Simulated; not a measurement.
# MgF2 with Pb replacing Mg: Gradients around a point defect

Defect: Pb replacing Mg, neutral cell, 36 atoms; a supercell of MgF2 (rutile type, P4_2/mnm) built from a structure deposited in the COD, with the ions relaxed around the defect (PBE).

Space group Pmmm (No. 47); a = 6.5407, b = 6.5407, c = 9.1560 Å.

| site | Wyckoff | site symmetry | x | y | z |
| --- | --- | --- | --- | --- | --- |
| Pb | 1a | mmm | 0.0000 | 0.0000 | 0.0000 |
| Mg2 | 2q | mm2 | 0.0000 | 0.0000 | 0.3454 |
| Mg4 | 1f | mmm | 0.5000 | 0.5000 | 0.0000 |
| Mg5 | 2t | mm2 | 0.5000 | 0.5000 | 0.3355 |
| Mg7 | 2s | mm2 | 0.5000 | 0.0000 | 0.1755 |
| Mg8 | 1d | mmm | 0.5000 | 0.0000 | 0.5000 |
| Mg10 | 2r | mm2 | 0.0000 | 0.5000 | 0.1741 |
| Mg11 | 1g | mmm | 0.0000 | 0.5000 | 0.5000 |
| F13 | 2i | 2mm | 0.3339 | 0.0000 | 0.0000 |
| F14 | 4w | .m. | 0.3026 | 0.0000 | 0.3364 |
| F16 | 2k | 2mm | 0.8075 | 0.5000 | 0.0000 |
| F17 | 4x | .m. | 0.7979 | 0.5000 | 0.3387 |
| F19 | 4v | m.. | 0.5000 | 0.3040 | 0.1678 |
| F20 | 2p | m2m | 0.5000 | 0.3006 | 0.5000 |
| F22 | 4u | m.. | 0.0000 | 0.7851 | 0.2030 |
| F23 | 2n | m2m | 0.0000 | 0.7997 | 0.5000 |

One atom of each set is listed.

Method: Kohn–Sham DFT, PBE, plane waves and PAW, scalar-relativistic, 420 eV cutoff, Γ-centred 3×3×2 k-points, Fermi–Dirac smearing 0.01 eV.

Conventions: |V_zz| ≥ |V_yy| ≥ |V_xx|, η = (V_xx − V_yy)/V_zz, C_Q = eQV_zz/h.

Moments used: Q(25Mg) = 199.4 mb. A dash for C_Q marks nuclei without such a moment.

The last gradient column comes from a run on the pure host: its own cell of 6 atoms at the same lattice, PBE, 7×7×11 k-points, ions relaxed with PBE. Small differences can come from the two k-meshes. Its pressure is 5 GPa.

Question: What gradients do the nuclei at and around the defect feel?

Answer: The run is not spin-polarised.

```json
{"site": "Pb", "atoms alike": "1", "distance (Å)": "0.00", "to the next image (Å)": "6.54", "V_zz (10²¹ V/m²)": "-23.1", "η": "0.98", "C_Q (MHz)": "–", "V_zz (η) in the pure host": "Mg 0.73 (0.24)"}
{"site": "F13", "atoms alike": "2", "distance (Å)": "2.18", "to the next image (Å)": "4.36", "V_zz (10²¹ V/m²)": "4.23", "η": "0.37", "C_Q (MHz)": "–", "V_zz (η) in the pure host": "-4.90 (0.34)"}
{"site": "F22", "atoms alike": "4", "distance (Å)": "2.33", "to the next image (Å)": "5.46", "V_zz (10²¹ V/m²)": "4.25", "η": "0.92", "C_Q (MHz)": "–", "V_zz (η) in the pure host": "-4.90 (0.34)"}
{"site": "Mg2", "atoms alike": "2", "distance (Å)": "3.16", "to the next image (Å)": "5.99", "V_zz (10²¹ V/m²)": "0.68", "η": "0.85", "C_Q (MHz)": "3.26", "V_zz (η) in the pure host": "0.73 (0.24)"}
{"site": "F16", "atoms alike": "2", "distance (Å)": "3.50", "to the next image (Å)": "3.50", "V_zz (10²¹ V/m²)": "-3.88", "η": "0.26", "C_Q (MHz)": "–", "V_zz (η) in the pure host": "-4.90 (0.34)"}
{"site": "Mg10", "atoms alike": "2", "distance (Å)": "3.64", "to the next image (Å)": "3.64", "V_zz (10²¹ V/m²)": "-1.64", "η": "0.78", "C_Q (MHz)": "-7.91", "V_zz (η) in the pure host": "0.73 (0.24)"}
{"site": "Mg7", "atoms alike": "2", "distance (Å)": "3.64", "to the next image (Å)": "3.64", "V_zz (10²¹ V/m²)": "-1.25", "η": "0.58", "C_Q (MHz)": "-6.04", "V_zz (η) in the pure host": "0.73 (0.24)"}
{"site": "F14", "atoms alike": "4", "distance (Å)": "3.66", "to the next image (Å)": "5.50", "V_zz (10²¹ V/m²)": "-5.10", "η": "0.28", "C_Q (MHz)": "–", "V_zz (η) in the pure host": "-4.90 (0.34)"}
{"site": "F19", "atoms alike": "4", "distance (Å)": "4.12", "to the next image (Å)": "4.12", "V_zz (10²¹ V/m²)": "-4.55", "η": "0.42", "C_Q (MHz)": "–", "V_zz (η) in the pure host": "-4.90 (0.34)"}
{"site": "Mg8", "atoms alike": "1", "distance (Å)": "5.63", "to the next image (Å)": "5.63", "V_zz (10²¹ V/m²)": "0.69", "η": "0.01", "C_Q (MHz)": "3.31", "V_zz (η) in the pure host": "0.73 (0.24)"}
{"site": "F20", "atoms alike": "2", "distance (Å)": "5.96", "to the next image (Å)": "5.96", "V_zz (10²¹ V/m²)": "-5.11", "η": "0.39", "C_Q (MHz)": "–", "V_zz (η) in the pure host": "-4.90 (0.34)"}
```

The nearest sites are listed, then the nearest (where missing) and the farthest of each element: 11 of 16 sites, with |V_zz| up to 5.37 on the others.

Against the pure host, among the host's own atoms, the gradient tensor moves most on F13 at 2.18 Å, by 4.62 along its most changed direction (V_zz from -4.90 to 4.23, now along another axis); on F20, the farthest listed (5.96 Å), it moves by 0.26. On F13, F22, Mg2, Mg10 and Mg7 the largest value lies along another axis than in the host, so the two V_zz can't be compared directly.

The impurity has 6 F at 2.18–2.33 Å.

The defect repeats with the cell of 36 atoms, so it feels its images. F16, Mg10, Mg7, F19, Mg8 and F20 lie about as near to a second image as to the first, so V_zz and η there (zeros too) aren't those beside a lone defect. The relaxation keeps the site symmetry mmm of the start, so the impurity can't leave its site; a start off the site could end lower. Spin–orbit coupling is left out, which by the program's warning shifts gradients at and beside Pb by some per cent, and by up to a factor of two. The cell keeps the host's lattice, and with the defect in it the PBE pressure is 12 GPa. Where η is near 1 the sign of V_zz means little.

Time and hardware: of two timed runs behind this (inputs of 6 to 36 atoms), the shorter needed 9.2 s of wall time and the longer 3.7 min, on one thread of Arm Neoverse V2. Launch command: `dft run input.yaml --threads 1 --pin off --max-ram 3072MiB --backend cpu --events-out ev --progress --plain --runs-dir out`. The machines were shared with other jobs. The program was a development build.
